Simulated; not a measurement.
All cells below were computed with r2SCAN (plane-wave PAW, no spin polarisation, atoms fixed as given).

**Question.** Rank them by the largest positive Bader charge, smallest first.
A.
GePt (500 eV, 6×9×6 mesh on the cell that ran, as a rule the primitive one, gaussian 0.098 eV)
```cif
data_structure
_symmetry_space_group_name_H-M 'Pnma'
_symmetry_Int_Tables_number 62
_cell_length_a 5.8070
_cell_length_b 3.7539
_cell_length_c 6.1776
_cell_angle_alpha 90.000
_cell_angle_beta 90.000
_cell_angle_gamma 90.000
_cell_volume 134.66
loop_
_atom_site_label
_atom_site_type_symbol
_atom_site_symmetry_multiplicity
_atom_site_Wyckoff_symbol
_atom_site_fract_x
_atom_site_fract_y
_atom_site_fract_z
_atom_site_occupancy
Pt1 Pt 4 c 0.99950 0.25000 0.19080 1
Ge1 Ge 4 c 0.18500 0.25000 0.59000 1
```
B.
Sc (500 eV, 4×6×4 mesh on the cell that ran, as a rule the primitive one, cold 0.0156 eV)
```
Sc
1.0
     4.96946    2.96854    0.06224
    -1.62578    2.91535   -0.07218
     3.40518   -0.04469    5.33069
Sc
4
Direct
  0.05017 0.68346 0.24238
  0.57174 0.17131 0.29616
  0.52695 0.77935 0.74647
  0.97021 0.33224 0.72165
```
C.
Rb2TeAu2 (500 eV, 5×5×2 mesh on the cell that ran, as a rule the primitive one, fermi-dirac 0.1 eV)
```
CELL_PARAMETERS angstrom
4.59938 0.02962 -0.02548
-2.27404 3.88508 -0.04187
-0.05648 -0.13977 10.06773
ATOMIC_POSITIONS crystal
Rb 0.00431 0.98206 0.01479
Rb 0.02050 0.02458 0.50382
Te 0.68487 0.36727 0.24450
Au 0.37134 0.70434 0.24235
Au 0.66144 0.35567 0.75126
```

**Answer.** B (+0.37 e), A (+0.61 e), C (+0.80 e).

Origins: Rb2TeAu2, a cell with a point defect; Sc, a strained cell with displaced atoms; GePt, a database entry at a rescaled volume. Caveats for one or more cells: an odd or shifted mesh can miss the band edges, so this level's true gap may be smaller; no spin-orbit coupling, which can shift this gap by tenths of an eV; many states at the Fermi level without spin polarisation, so a magnetic state may lie lower; the k mesh is coarse if the cell is a metal.

Time and hardware: 3 timed runs behind this (inputs of 4 to 8 atoms) took 82 s to 2.9 min of wall time each, on 1 to 2 threads (processor not recorded). The program was a development build.
